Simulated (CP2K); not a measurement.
Runs of CP2K 2026.2 on Bi2Te2Se. The structure is trigonal, space group R-3m (No. 166). Conventional cell: a = 4.322 Å, b = 4.322 Å, c = 31.757 Å, α = 90.00°, β = 90.00°, γ = 120.00°. Bi (site symmetry 3m) has 3 Te at 3.05 Å and 3 Se at 3.11 Å as nearest neighbours. Around Te (site symmetry 3m) lie 3 Bi at 3.05 Å. Se (site symmetry -3m) has 6 Bi at 3.11 Å as nearest neighbours. The cell is a database's computed one.

| level | potentials or basis | spin | smearing | EPS_DEFAULT | k points reduced by the point group | NGRIDS | points a segment of the path (NPOINTS) | bands added on the path | gap on the mesh (eV) | pressure (GPa) | largest force (eV/Å) |
| --- | --- | --- | --- | --- | --- | --- | --- | --- | --- | --- | --- |
| PBEsol | POTENTIAL_UZH Bi GTH-PBE-q5, Te GTH-PBE-q6, Se GTH-PBE-q6; TZVP-MOLOPT-PBE-GTH basis | off | fermi-dirac 0.0259 eV | 1.0E-10 | yes | 5 | 6 | 6 | (a) | 0.2 | 0.34 |
| r2SCAN | POTENTIAL_UZH Bi GTH-SCAN-q5, Te GTH-SCAN-q6, Se GTH-SCAN-q6; TZVP-MOLOPT-SCAN-GTH basis | off | fermi-dirac 0.05 eV | 1.0E-10 | yes | 4 | 6 | 4 | 0.66 | (c) | 0.11 |
| LDA | GTH_POTENTIALS Bi GTH-PADE-q5, Te GTH-PADE-q6, Se GTH-PADE-q6; TZVP-MOLOPT-PBE-GTH basis | off | fermi-dirac 0.05 eV | 1.0E-9 | yes | 4 | 6 | 2 | (d) | -2.4 | 0.09 |
| PBE | POTENTIAL_UZH Bi GTH-PBE-q5, Te GTH-PBE-q6, Se GTH-PBE-q6; TZVP-MOLOPT-PBE-GTH basis | off | fermi-dirac 0.1 eV | 1.0E-9 | yes | 4 | 6 | 2 | 0.46 | 1.4 | 0.29 |
| PBE | GTH_SOC_POTENTIALS Bi GTH-PBE-q5, Te GTH-PBE-q6, Se GTH-PBE-q6; TZVP-MOLOPT-PBE-GTH basis | SOC, no magnetisation | fermi-dirac 0.0259 eV | 1.0E-9 | - | 4 | 10 | 4 | - | 1.3 | (b) |

Alike in all rows: task band structure; cell as given; k mesh 7 × 7 × 7.

Question: Estimate the missing entries.

Answer: (a) 0.38; (b) 0.26; (c) -0.9; (d) 0.39.

Caveats: the basis of atomic orbitals isn't converged, which shifts pressures, moduli and gaps; spin-orbit coupling is left out, which as a rule narrows the gap of such compounds by several tenths of an eV (some runs); the potentials were made for another functional, which shifts forces and pressure (some runs).

A k mesh can miss the band edges, and rows without SOC leave out spin-orbit coupling on Bi, Se, Te.

Wall-clock times with 5 atoms in the input: LDA band structure, 79 s; PBEsol band structure, 1.7 min; PBE band structure, 1.7 min; PBE band structure with spin-orbit coupling, 2.2 min; r2SCAN band structure, 9.1 min. They ran on 2 threads of Arm Neoverse V1. Launch command: `OMP_NUM_THREADS=2 cp2k.psmp -i bi2te2se_bands.inp -o bi2te2se_bands.out`. Each time covers all that its run computed. The hosts were shared with other jobs, which can slow a run.
